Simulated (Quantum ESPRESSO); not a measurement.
## TiAg under changes of volume

One of the cells (17.144 Å³/atom); the others are scaled copies at fixed shape and fractional positions:

```
Ag Ti
1.0
     2.90381    0.00000    0.00000
     0.00000    2.90381    0.00000
     0.00000    0.00000    8.13270
Ag Ti
2 2
Direct
  0.50000 0.00000 0.62675
  0.00000 0.50000 0.37325
  0.50000 0.00000 0.11651
  0.00000 0.50000 0.88349
```

The cell comes from a database or a generator and needn't be the stable form of this composition.

| Quantity | Value |
| --- | --- |
| Program | Quantum ESPRESSO 7.5 |
| Functional | PBEsol |
| Potentials or basis | GBRV 1.5 PBEsol |
| Cutoff | 762 eV |
| Density cutoff | 6095 eV |
| k mesh | 9 × 9 × 4 |
| Occupations | fermi-dirac, width 0.05 eV |
| Spin | no spin polarisation |

```tsv
volume (Å³/atom)	energy over the lowest point (meV/atom)	pressure (GPa)
16.115	?	?
16.458	0.00	0.9
16.801	0.24	-1.6
17.144	5.65	-3.9
17.487	15.67	-5.9
17.830	29.76	-7.7
18.173	47.51	-9.3
```

Task: What does the run at 16.115 Å³/atom give?

Result: Energy over the lowest point 5.56 meV/atom; pressure 3.8 GPa.

Worked out: A Birch-Murnaghan fit of order 3 (a polynomial in V^(-2/3)) to the other rows has its minimum at 16.61 Å³/atom with B0 = V·E''(V) = 125 GPa and B' = 4.7 at fixed shape and positions, which overstates the stiffness. It gives 5.57 meV/atom at 16.115 Å³/atom, against the run's 5.56, and -dE/dV = 4.1 GPa, against 3.8.

Energies are extrapolated to zero smearing.

Cost: 7 timed runs behind this (PBEsol single point; inputs of 4 atoms) took 72 to 79 s of wall time each (median 77 s), on 2 MPI ranks of Intel Xeon 6975P-C (Granite Rapids). Launch command: `OMP_NUM_THREADS=1 mpirun -n 2 pw.x -nk 2 -in pw.in > pw.out`. The hosts were shared with other jobs, which can slow a run.
